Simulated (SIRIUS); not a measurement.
## AgPd: single point with PBEsol

The system is AgPd.

```
Ag Pd
1.0
     2.81408    0.00000    0.00000
    -1.40704    2.43707    0.00000
     0.00000    0.00000    4.67899
Ag Pd
1 1
Direct
  0.00000 0.00000 0.50000
  0.66667 0.33333 0.00000
```

The cell comes from a database or a generator and needn't be the stable form of this composition.

| Property | Result |
| --- | --- |
| Program | SIRIUS 7.12.0 |
| Task | single point |
| Functional | PBEsol |
| Potentials or basis | all-electron FP-LAPW |
| Cutoff | 163 eV |
| Basis | apw+lo standard |
| k mesh | 11 × 11 × 6 |
| Occupations | fermi-dirac, width 0.05 eV |
| Spin | no spin polarisation |
| Muffin tin radii | Ag 2.54, Pd 2.54 bohr |
| Basis cutoff (gk_cutoff) | 3.46 1/bohr |
| Cutoff of density and potential (pw_cutoff) | 20 1/bohr |
| lmax of the basis | 10 |
| lmax of density and potential | 8 |
| Valence relativity | iora |
| Core states | Ag 1s2s2p3s3p3d, Pd 1s2s2p3s3p3d |
| Local orbitals (radial functions) | Ag 13, Pd 13 |
| Reference energy of the basis | 0.23 Ha |
| Smallest sphere radius times basis cutoff | 8.79 |
| Start of the SCF | LDA density |

```yaml
Band_gap_on_the_k_mesh: none (metal or under the smearing width)
All_electrons_inside_the_program's_atomic_spheres: Ag 45.90; Pd 44.92 (radii Ag 2.54, Pd 2.54 bohr)
```

Levels at points of the mesh, in eV from the Fermi level:
```tsv
k point	band 15	band 16	band 17	band 18	band 19	band 20	band 21	band 22	band 23	band 24
(0.00, 0.00, 0.00)	-3.14	-2.18	-2.18	-0.62	-0.62	0.35	5.37	16.54	18.07	18.78
(0.00, 0.00, 0.50)	-3.27	-2.69	-1.89	-1.89	-0.68	-0.68	12.31	12.82	16.85	17.03
```

Run time: 80 s on 1 thread of Intel(R) Xeon(R) Platinum 8375C CPU @ 2.90GHz (Ice Lake), with other jobs on the host, peak memory 0.47 GiB.
